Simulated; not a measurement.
This ScAl2 structure is the end of a relaxation. The cell was found from a structure generator's guess, not taken from experiment.

Method: DFT PBE, scalar-relativistic, plane waves, PAW. Cutoff 420 eV, Γ-centred mesh, Gaussian smearing, no spin polarisation.

```xyz
3
Lattice="1.5675 0.9050 6.8123 -1.5675 0.9050 6.8123 0.0000 -1.8100 6.8123" Properties=species:S:1:pos:R:3 pbc="T T T"
Sc    0.0000    0.0000    0.0000
Al    0.0000    0.0000    4.4670
Al    0.0000    0.0000   15.9700
```

Formation energies are uncorrected and refer to the elements' standard structures at the same level.

(1) Find its symmetry and describe it.

(2) How far does it lie from the elements in energy?

(3) Is it a metal?

Answers

(1) R-3m (No. 166). Conventional cell: a = 3.135 Å, c = 20.437 Å. Sc has 6 Al at 2.96 Å and 6 Sc at 3.13 Å; Al is surrounded by 3 Al at 2.79 Å, 3 Sc at 2.96 Å and 6 Al at 3.13 Å.

(2) −0.18 eV/atom.

(3) Yes, bands cross the Fermi level on the 18×18×18 mesh.

The last run used an 18×18×18 mesh for its 3-atom cell and Gaussian smearing of 0.10 eV. This cell was reached by moving the atoms of another relaxed cell at random and relaxing again, last within the group found; it had no such test of its own. Another cell of ScAl2 relaxed alike, in Fd-3m (a Materials Project cell), lies 0.30 eV/atom lower, so this cell isn't the stable form at this level.

Wall-clock times, where recorded: PBE single point (2 runs, 3 atoms), 0.84 to 2.9 s each; PBE cell relaxation (2 runs, 3 to 6 atoms), 14 to 48 s each. They ran on one thread of Intel Xeon 6975P-C (Granite Rapids). This isn't a like-for-like benchmark. The hosts were shared with other jobs. The program was a development build.
